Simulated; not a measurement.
**Density of states of GdIn**

Space group Pm-3m (No. 221). a = 3.830 Å, b = 3.830 Å, c = 3.830 Å, α = 90.00°, β = 90.00°, γ = 90.00°
| atom | site | symmetry | x | y | z |
| --- | --- | --- | --- | --- | --- |
| Gd | 1a | m-3m | 0.0000 | 0.0000 | 0.0000 |
| In | 1b | m-3m | 0.5000 | 0.5000 | 0.5000 |

The runs use the primitive cell with vectors (3.830, 0.000, 0.000), (0.000, 3.830, 0.000), (0.000, 0.000, 3.830) Å, to which the k mesh refers.

The cell is COD entry 2310167, as deposited and not checked against the literature; nothing was relaxed.

Where the f shell is localised, expect the real compound to differ from this run without U.

Other magnetic orders may lie lower; this is the state that the run reached.

No spin–orbit coupling, which matters for the heavy atoms here.

Computed with an electronic-structure code, DFT, PBE, all-electron LAPW, scalar-relativistic.

The runs use a Γ-centred 9×9×9 k mesh, Fermi–Dirac smearing of 0.05 eV, basis error target 0.25 meV/atom, spin-polarised from start moments Gd1 7 μB, ending with a cell moment of 7.21 μB.

**Question.** Which of the resolved shells contributes most within 0.3 eV of the Fermi level?

**Answer.** Gd 4f, with 45 % of all states there; Gd 5d follows with 32 %.

**Question.** Where is the centre of the filled Gd 4f states between -14 eV and the top of the filled states?

**Answer.** -4.67 eV from the Fermi level.

**Question.** Tabulate the density of states.

**Answer.** States per eV and cell, averaged over 0.4 eV, from -5.8 to 2.8 eV, with energies (bin centres) from the Fermi level; empty bins are left out. The partial columns, the largest 4 alone, are projections on Löwdin-orthogonalised atomic shells (those that the program's projection atoms carry: the occupied ones and, for some elements, an empty d or f shell; other empty shells have no column), summed over atoms of an element and both spins. Weights on diffuse s and p shells depend on that basis and aren't pure angular character.
```
E (eV)  spin-up  spin-down  Gd 4f  Gd 5d  In 5p  In 5s
  -5.7     0.60       0.44   0.03   0.16   0.13   0.60
  -5.3     0.75       0.80   0.09   0.42   0.14   0.83
  -4.9    13.59       0.36  13.38   0.18   0.07   0.29
  -4.5     4.11       0.14   3.93   0.11   0.05   0.15
  -4.1     0.09       0.06   0.03   0.04   0.02   0.06
  -3.7     0.10       0.03   0.01   0.03   0.04   0.03
  -3.3     0.16       0.08   0.00   0.06   0.12   0.02
  -2.9     0.25       0.17   0.00   0.10   0.21   0.03
  -2.5     0.48       0.27   0.01   0.21   0.38   0.04
  -2.1     1.03       0.72   0.01   0.63   0.87   0.06
  -1.7     0.61       0.97   0.03   0.59   0.79   0.05
  -1.3     0.67       0.59   0.03   0.49   0.64   0.05
  -0.9     0.87       0.71   0.06   0.68   0.75   0.03
  -0.5     0.77       0.70   0.11   0.82   0.47   0.03
  -0.1     0.35       0.96   0.39   0.52   0.29   0.05
   0.3     1.48      13.67  12.88   1.49   0.45   0.07
   0.7     1.02       3.73   3.22   1.07   0.35   0.03
   1.1     1.16       1.19   0.27   1.40   0.51   0.06
   1.5     0.81       1.71   0.21   1.49   0.58   0.08
   1.9     0.95       1.13   0.08   1.47   0.37   0.03
   2.3     0.99       0.60   0.04   1.18   0.22   0.03
   2.7     0.83       0.63   0.02   1.04   0.17   0.06
```

Cost: the run behind this (2 atoms in its input) took 2.2 min on one thread (processor not recorded). The program was a development build.
